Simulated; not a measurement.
## SiNi: do energies and stresses tell the same story?

Method: DFT r2SCAN, scalar-relativistic, plane waves, PAW.

Plane waves to 500 eV, a k mesh through Γ of 8×8×8 on the computed 8-atom cell and Gaussian smearing (0.10 eV); no spin polarisation.

Relaxed cell: P2_13, a = 4.465 Å, b = 4.465 Å, c = 4.465 Å, α = 90.00°, β = 90.00°, γ = 90.00°, 8 atoms in the primitive cell. This form isn't the usual stable structure of the compound.

Energies at zero smearing and pressures from the stress tensor, at volumes with shape and atoms relaxed:
| V (Å³/atom) | E − E(first) (meV/atom) | P (GPa) |
| --- | --- | --- |
| 10.458 | 0.00 | 14.60 |
| 10.792 | -21.94 | 6.67 |
| 11.126 | -28.72 | 0.01 |
| 11.459 | -22.74 | -5.58 |
| 11.793 | -6.11 | -10.24 |

Task: Check P = −dE/dV between neighbouring volumes, and get the bulk modulus from the pressures alone.

Result: With 1 eV/Å³ = 160.2 GPa:
| middle V (Å³/atom) | −ΔE/ΔV (GPa) | mean P (GPa) |
| --- | --- | --- |
| 10.625 | 10.533 | 10.638 |
| 10.959 | 3.254 | 3.339 |
| 11.292 | -2.869 | -2.788 |
| 11.626 | -7.985 | -7.910 |

The two differ by 0.11 GPa at most. The mean of two end pressures misses the average over a step by about ΔV² P″/12, up to 0.11 GPa here; with that taken off 0.01 GPa remains. Around V = 11.126 Å³/atom, the two neighbours give B = −V ΔP/ΔV = 11.126 × 12.25 / 0.668 = 204.2 GPa, against B0 = 203.1 GPa from the Birch–Murnaghan fit of the energies.

A ferromagnetic start lost its moments in a first run, so spin was left out; other magnetic orders weren't tried.

Cost: 6 runs of about 22 core-minutes in all, on Arm Neoverse V2 (shared hosts).